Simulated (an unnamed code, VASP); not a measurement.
Two plane-wave programs on TlCl

The input INCAR:

```
ALGO = Normal
EDIFF = 1E-7
ENCUT = 900
GGA = PE
ISIF = 2
ISMEAR = -1
LASPH = True
LCHARG = False
LREAL = False
LWAVE = False
NELM = 80
PREC = Accurate
SIGMA = 0.05
```

File KPOINTS:

```
k-points
0
Gamma
  7 7 7
```

POSCAR

```
TlCl
1.0
    0.0000000000      3.2195507644      3.2195507644
    3.2195507644      0.0000000000      3.2195507644
    3.2195507644      3.2195507644      0.0000000000
Tl Cl
1 1
Direct
    0.0000000000      0.0000000000      0.0000000000
    0.5000000000      0.5000000000      0.5000000000
```

Contents of KPOINTS_OPT:

```
path GXWKGLUWLK,UX
10
line-mode
reciprocal
 0.0000000000  0.0000000000  0.0000000000  G
 0.5000000000  0.0000000000  0.5000000000  X

 0.5000000000  0.0000000000  0.5000000000  X
 0.5000000000  0.2500000000  0.7500000000  W

 0.5000000000  0.2500000000  0.7500000000  W
 0.3750000000  0.3750000000  0.7500000000  K

 0.3750000000  0.3750000000  0.7500000000  K
 0.0000000000  0.0000000000  0.0000000000  G

 0.0000000000  0.0000000000  0.0000000000  G
 0.5000000000  0.5000000000  0.5000000000  L

 0.5000000000  0.5000000000  0.5000000000  L
 0.6250000000  0.2500000000  0.6250000000  U

 0.6250000000  0.2500000000  0.6250000000  U
 0.5000000000  0.2500000000  0.7500000000  W

 0.5000000000  0.2500000000  0.7500000000  W
 0.5000000000  0.5000000000  0.5000000000  L

 0.5000000000  0.5000000000  0.5000000000  L
 0.3750000000  0.3750000000  0.7500000000  K

 0.6250000000  0.2500000000  0.6250000000  U
 0.5000000000  0.0000000000  0.5000000000  X
```

Contents of input.yaml:

```yaml
crystal:
  lattice:
    - [0.0, 3.2195507644, 3.2195507644]
    - [3.2195507644, 0.0, 3.2195507644]
    - [3.2195507644, 3.2195507644, 0.0]
  atoms:
    - { symbol: Tl, position: [0.0, 0.0, 0.0] }
    - { symbol: Cl, position: [0.5, 0.5, 0.5] }
hamiltonian:
  xc: pbe
  pseudopotentials: { kind: paw }
kpoints:
  mp_grid: { grid: [7, 7, 7] }
  band_path:
    path:
      - [[0.0, 0.0, 0.0], [0.5, 0.0, 0.5], [0.5, 0.25, 0.75], [0.375, 0.375, 0.75], [0.0, 0.0, 0.0], [0.5, 0.5, 0.5], [0.625, 0.25, 0.625], [0.5, 0.25, 0.75], [0.5, 0.5, 0.5], [0.375, 0.375, 0.75]]
      - [[0.625, 0.25, 0.625], [0.5, 0.0, 0.5]]
    npoints: 14
scf:
  occupations: { method: fermi_dirac, width: 0.05 }
  n_extra_bands: 6
output:
  forces: true
  stress: true
  eigenvalues: true
  fatbands: false
  write_density: true
  write_potential: true
  elf: true
  volumetric_format: npy
```

The cell comes from a database or a generator and needn't be the stable form of this composition.

Alike in both runs: task band structure; functional PBE; k mesh 7 × 7 × 7; occupations fermi-dirac, width 0.05 eV; no spin polarisation.

|  | VASP | unnamed code |
| --- | --- | --- |
| version | VASP 6.6.1 | unnamed code |
| potentials or method | VASP PAW PBE potentials, release 64 (Tl, Cl) | unnamed-code PAW |
| plane-wave cutoff (eV) | 900 | 420 |
| valence electrons in the cell | 10 | 20 |

|  | VASP | unnamed code | unnamed code less VASP |
| --- | --- | --- | --- |
| gap on the k mesh at the Fermi level (eV) | 2.72 | 2.72 | -0.006 |
| least direct gap on the mesh (eV) | 2.72 | 2.72 | -0.006 |
| gap along the band path (eV) | 2.43 | 2.42 | -0.008 |
| pressure (GPa) | 0.5 | 0.9 | +0.40 |

The two sets of potentials don't hold the same shells in valence.

Caveats: spin-orbit coupling is left out, which as a rule narrows the gap of such compounds by several tenths of an eV; the mesh misses the band edges, which the band path finds closer together (VASP); the k mesh misses the band edges, so the gap on the mesh is wider than the one along the path (unnamed code). Expect the measured gap to be larger: semilocal functionals such as PBE lack the derivative discontinuity.

Run times:

- unnamed code: 2.8 s of wall time on 2 threads of an Arm Neoverse V2, started by `dft run input.yaml --threads 2 --pin off --max-ram 5632MiB --backend cpu --events-out ev --progress --plain --runs-dir out`.

Each time is that of a single run on a shared host, so it is rough. A time includes anything else that the run computed. The unnamed code was a development build.
